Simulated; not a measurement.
Theory: DFT PBE, scalar-relativistic, plane waves, PAW. Settings: cutoff 420 eV, Γ-centred meshes spaced at most about 0.3 Å⁻¹, and about 0.25 Å⁻¹ or finer for metals (2π included), Gaussian smearing. No spin polarisation.

Temperature and zero-point effects are left out.

Two forms of Bi2Te2Se were relaxed alike.

A. Space group R-3m (No. 166), trigonal, a = 4.350 Å, c = 32.023 Å. Around Bi lie 3 Te at 3.07 Å and 3 Se at 3.13 Å; around Te lie 3 Bi at 3.07 Å; Se is surrounded by 6 Bi at 3.13 Å.

B. Space group I-4m2 (No. 119), tetragonal, a = 5.938 Å, c = 9.746 Å. Around Bi on its first site lie 4 Te at 3.05 Å; Bi on its second site has 2 Te at 3.12 Å; around Te lie 2 Se at 3.05 Å, 3 Bi at 3.05–3.12 Å and 1 Te at 3.51 Å; around Se lie 4 Te at 3.05 Å.

Question: Which would you expect to be lower, and how large is the difference?

Answer: A is lower, by 0.53 eV/atom. A has space group R-3m (No. 166), 35.0 Å³/atom and a gap of 0.50 eV on its mesh; B has space group I-4m2 (No. 119), 34.4 Å³/atom and no gap. Counting Se or Te atoms around Bi (for each partner element, those within 1.25 times its shortest distance or 1.15 times the sum of covalent radii, where it is the nearest in units of that sum or under 1.3; a slash parts the counts of unlike sites), A has Bi 6 and B has Bi 2/4. Origin: A, reached from a Materials Project cell; B, invented.

No dispersion correction is applied, so the spacing and binding between layers, chains or molecules are poorly described (R-3m), and this can change margins and order among such cells. These runs have no spin–orbit coupling, which can matter for Bi and Te. Kohn–Sham gaps at this level usually fall short of measured ones. The missing spin–orbit coupling can work the other way here. Cells relaxed within their symmetry can be saddle points.
